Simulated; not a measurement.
# CaS (Oldhamite): the effect of functional

The system is CaS (Oldhamite).

```xyz
2
Lattice="0.0000 2.8046 2.8046 2.8046 0.0000 2.8046 2.8046 2.8046 0.0000" Properties=species:S:1:pos:R:3 pbc="T T T"
Ca    0.0000    0.0000    0.0000
S     2.8046    2.8046    2.8046
```

The cell isn't the ideal one: volume scaled by 0.96.

Alike in all runs:

| Quantity | Value |
| --- | --- |
| Program | unnamed code |
| Task | single point |
| Potentials or basis | all-electron LAPW, scalar-relativistic |
| Basis error allowed | 0.001 eV/atom |
| k mesh | 8 × 8 × 8 |
| Occupations | fermi-dirac, width 0.05 eV |
| Spin | no spin polarisation |

Problem. One run gave: gap on the mesh 2.04 eV; pressure -1.6 GPa. Which functional did it use?
A. r2SCAN
B. PBEsol
C. LDA

Solution. C.

```csv
functional,cutoff,gap on the mesh (eV),pressure (GPa)
LDA,171 eV (chosen from the basis error),2.04,-1.6
PBEsol,171 eV (chosen from the basis error),2.13,0.8
r2SCAN,172 eV (chosen from the basis error),2.69,3.1
```

A k mesh can miss the band edges.

Runs at the PBE level aren't shown here.

Wall time of the runs with 2 atoms in the input: LDA single point, 3.5 s; PBEsol single point, 4.7 s; r2SCAN single point, 6.1 s. They ran on one thread of AMD EPYC 7R43 (Zen 3). Each time covers all that its run computed. The hosts were shared, and the program was a development build.
